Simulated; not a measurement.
The system is HfO2.

```
CELL_PARAMETERS angstrom
0.00000 2.55750 2.55750
2.55750 0.00000 2.55750
2.55750 2.55750 0.00000
ATOMIC_POSITIONS crystal
Hf 0.00000 0.00000 0.00000
O 0.75000 0.75000 0.75000
O 0.25000 0.25000 0.25000
```

Measurements of this composition are mostly on another form, of space group No. 14.

Base run:

| Quantity | Value |
| --- | --- |
| Program | unnamed code |
| Functional | PBEsol |
| Potentials or basis | all-electron LAPW, scalar-relativistic |
| Cutoff | 343 eV |
| Density cutoff | 1372 eV |
| Basis error allowed | 0.002 eV/atom |
| k mesh | 9 × 9 × 9 |
| Occupations | fermi-dirac, width 0.05 eV |
| Spin | no spin polarisation |

Its results: band gap on the k mesh 3.69 eV, indirect (least direct gap 3.81 eV); pressure -10.2 GPa.

Problem. After a change of settings the same cell gave: band gap on the k mesh 3.77 eV, indirect (least direct gap 3.94 eV); pressure -10.2 GPa. Which change was it?
A. functional from PBEsol to r2SCAN
B. functional from PBEsol to LDA
C. k mesh from 9 × 9 × 9 to 7 × 7 × 7
D. hubbard terms from none to Hf d U = 2 eV

Solution. C.

Caveats: spin-orbit coupling is left out, which moves the levels of the heavy elements; an odd mesh through Γ misses points on the zone boundary, where band edges often lie (some runs); the mesh misses the band edges, which the band path finds closer together (some runs).

Not every run made on this cell is shown here.

Timing: 11 timed runs behind this (inputs of 3 atoms) took 5.2 to 29 s of wall time each (median 12 s), on 2 threads of various AMD EPYC, Arm Neoverse and Intel Xeon processors. For example: PBEsol single point, 5.2 s; LDA band structure, 11 s; r2SCAN band structure, 16 s; PBE single point, 29 s. The times give a sense of scale, and aren't a controlled comparison. The hosts were shared with other jobs. The program was a development build.
